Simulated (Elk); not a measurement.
**TiCo$_{3}$: computed DOS**

```
Ti Co
1.0
     3.58679    0.00000    0.00000
     0.00000    3.58679    0.00000
     0.00000    0.00000    3.58679
Ti Co
1 3
Direct
  0.00000 0.00000 0.00000
  0.50000 0.50000 0.00000
  0.50000 0.00000 0.50000
  0.00000 0.50000 0.50000
```

Structure from Materials Project entry mp-608 (possibly hypothetical), not relaxed further.

Runs of this kind can end on a higher state of the open shell or of the magnetic order, so this needn't be the ground state of the method.

The calculation used Elk 11.2.3 with local patches, DFT, PBE, all-electron APW+lo, Dirac cores, scalar-relativistic bands.

Sampling and basis: a Γ-centred 8×8×8 k mesh, Fermi–Dirac smearing of 0.0816 eV, R·Kmax = 8 on the mean sphere radius, lmax = 10, spin-polarised from start moments Ti1 down, Co2 up, Co3 up, Co4 up, ending with a cell moment of 2.45 μB; no run of a second program bears this one out, and levels, gaps and moments can depend on Elk's basis and start.

States per eV and cell, averaged over 0.4 eV, from -8.2 to 6.6 eV, with energies (bin centres) from the Fermi level; empty bins are left out. The partial columns, the largest 3 alone, are parts inside the muffin-tin spheres by angular momentum, or the part between the spheres (interstitial), summed over atoms of an element and both spins.

```
E (eV)  spin-up  spin-down  Co d  Ti d  interstitial
  -8.1     0.02       0.02  0.00  0.00          0.02
  -7.7     0.07       0.07  0.00  0.00          0.07
  -7.4     0.12       0.12  0.00  0.00          0.12
  -7.0     0.16       0.15  0.00  0.00          0.16
  -6.6     0.20       0.19  0.01  0.00          0.19
  -6.2     0.25       0.24  0.01  0.00          0.24
  -5.8     0.33       0.30  0.03  0.01          0.30
  -5.4     0.39       0.36  0.06  0.01          0.35
  -5.0     0.48       0.41  0.11  0.03          0.39
  -4.7     0.89       0.55  0.35  0.09          0.55
  -4.3     1.81       0.88  1.01  0.21          0.87
  -3.9     2.40       1.54  1.86  0.31          1.12
  -3.5     3.40       1.69  3.05  0.36          1.15
  -3.1     3.71       2.41  4.12  0.39          1.18
  -2.7     3.07       3.13  4.37  0.36          1.11
  -2.3     3.72       2.97  4.96  0.36          1.01
  -2.0     4.57       2.90  5.66  0.38          1.02
  -1.6     5.34       3.83  7.20  0.48          1.05
  -1.2     5.28       4.13  7.61  0.47          0.93
  -0.8     3.65       4.50  6.46  0.53          0.78
  -0.4     2.62       4.31  5.58  0.41          0.62
   0.0     1.30       3.98  4.32  0.26          0.45
   0.4     0.18       2.59  2.30  0.12          0.21
   0.7     0.11       1.93  1.80  0.06          0.11
   1.1     1.74       0.93  1.44  0.63          0.36
   1.5     4.54       2.30  2.68  2.71          0.90
   1.9     2.46       4.25  2.77  2.91          0.67
   2.3     0.98       3.05  1.60  1.82          0.38
   2.7     1.22       1.43  0.59  1.58          0.31
   3.1     1.33       1.23  0.51  1.53          0.32
   3.4     0.70       0.63  0.24  0.72          0.21
   3.8     0.38       0.34  0.14  0.34          0.13
   4.2     0.40       0.35  0.15  0.32          0.15
   4.6     0.80       0.71  0.31  0.63          0.30
   5.0     0.88       0.89  0.36  0.68          0.38
   5.4     0.63       0.64  0.25  0.43          0.30
   5.8     0.54       0.55  0.21  0.32          0.28
   6.1     0.48       0.49  0.19  0.25          0.27
   6.5     0.43       0.44  0.17  0.21          0.25
```

(1) Which of the resolved shells contributes most within 0.3 eV of the Fermi level?

(2) Where is the centre of the filled Co d states between -15 eV and the top of the filled states?

Answers

(1) Co d, with 82 % of all states there; Ti d follows with 5 %.

(2) -1.83 eV from the Fermi level.

The Elk run behind this (4 atoms in its input) took 20 min of wall time on one thread (processor not recorded).
